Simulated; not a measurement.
## Bands of Sn

```yaml
crystal:
  lattice:
    - [-2.02919, 2.02919, 1.66076]
    - [2.02919, -2.02919, 1.66076]
    - [2.02919, 2.02919, -1.66076]
  atoms:
    - { symbol: Sn, position: [0.00000, 0.00000, 0.00000] }
```

Conventional cell: a = 4.058 Å, b = 4.058 Å, c = 3.322 Å, α = 90.00°, β = 90.00°, γ = 90.00°. Sn (atom 1) is surrounded by 10 Sn at 3.32 Å.

The cell is the one relaxed in the Materials Project (mp-55), not relaxed further here; entries there can be hypothetical.

No spin–orbit coupling, which matters for the heavy atoms here.

All numbers below come from DFT, r2SCAN, all-electron LAPW, scalar-relativistic.

Numerical set-up: a Γ-centred 16×16×16 k mesh, Fermi–Dirac smearing of 0.05 eV, basis error target 1 meV/atom, no spin polarisation.

Points in fractions of the reciprocal vectors of this cell: Γ (0, 0, 0), X (0, 0, 0.5), M (-0.5, 0.5, 0.5), Z (0.417, 0.417, -0.417), Z0 (-0.417, 0.583, 0.417), P (0.25, 0.25, 0.25). The path joins them by straight lines in the order Γ–X–M–Γ–Z–Z0–M–X–P; legs that retrace an earlier one aren't tabulated. Energies are in eV from the Fermi level.

Task: Metal or insulator at this level of theory?

Result: No gap opens: metallic or semimetallic.

Task: Tabulate bands 9 to 13, counted from the lowest band of the run, along the path.

Result: 
```tsv
k (1/Å)	point	band 9	band 10	band 11	band 12	band 13
0.00	Γ	-22.15	-11.62	7.14	7.14	9.94
0.22		-22.15	-11.43	5.00	7.29	9.29
0.44		-22.16	-10.83	1.85	7.66	8.09
0.66		-22.16	-9.85	-1.09	7.03	8.05
0.88		-22.12	-8.56	-3.59	6.34	8.22
1.09	X	-22.10	-7.61	-4.95	6.10	8.23
1.31		-22.10	-7.42	-4.75	5.53	7.21
1.53		-22.10	-6.85	-4.18	4.46	4.95
1.75		-22.11	-5.88	-3.30	2.28	3.50
1.97		-22.10	-4.54	-2.31	-0.20	2.86
2.19	M	-22.08	-3.36	-1.79	-1.79	2.65
2.50		-22.11	-5.53	-1.32	-0.37	3.08
2.81		-22.17	-8.09	0.03	1.12	4.36
3.12		-22.19	-10.04	2.17	3.03	6.33
3.43		-22.16	-11.23	4.94	5.44	8.64
3.74	Γ	-22.15	-11.62	7.14	7.14	9.94
4.05		-22.16	-11.20	6.88	6.88	7.33
4.37		-22.16	-9.92	3.72	4.84	4.84
4.69		-22.15	-7.80	0.84	2.18	2.18
5.00		-22.14	-5.02	-0.93	0.04	0.04
5.32	Z	-22.10	-3.32	-1.32	-1.32	-0.04
5.72		-22.10	-4.76	-2.87	0.11	1.35
6.12		-22.09	-5.81	-4.27	2.49	3.88
6.52		-22.09	-5.81	-4.27	2.49	3.88
6.92		-22.10	-4.76	-2.87	0.11	1.35
7.32	Z0	-22.10	-3.32	-1.32	-1.32	-0.04
7.38		-22.09	-3.30	-1.49	-1.49	0.59
7.44		-22.09	-3.32	-1.62	-1.62	1.26
7.51		-22.08	-3.34	-1.71	-1.71	1.91
7.57		-22.08	-3.35	-1.77	-1.77	2.43
7.63	M	-22.08	-3.36	-1.79	-1.79	2.65
8.72	X	-22.10	-7.61	-4.95	6.10	8.23
8.91		-22.11	-7.47	-4.78	4.75	6.89
9.10		-22.14	-7.07	-4.28	2.48	4.73
9.29		-22.19	-6.40	-3.46	0.31	2.63
9.48		-22.15	-5.55	-2.34	-1.48	0.73
9.67	P	-22.13	-4.99	-2.36	-0.94	-0.94
```

Cost: the run behind this took 18 s (wall time) on one thread (processor not recorded). Command: `dft run input.yaml --threads 1 --pin off --max-ram 2048MiB --backend cpu --events-out ev --progress --plain --runs-dir out`. The program was a development build.
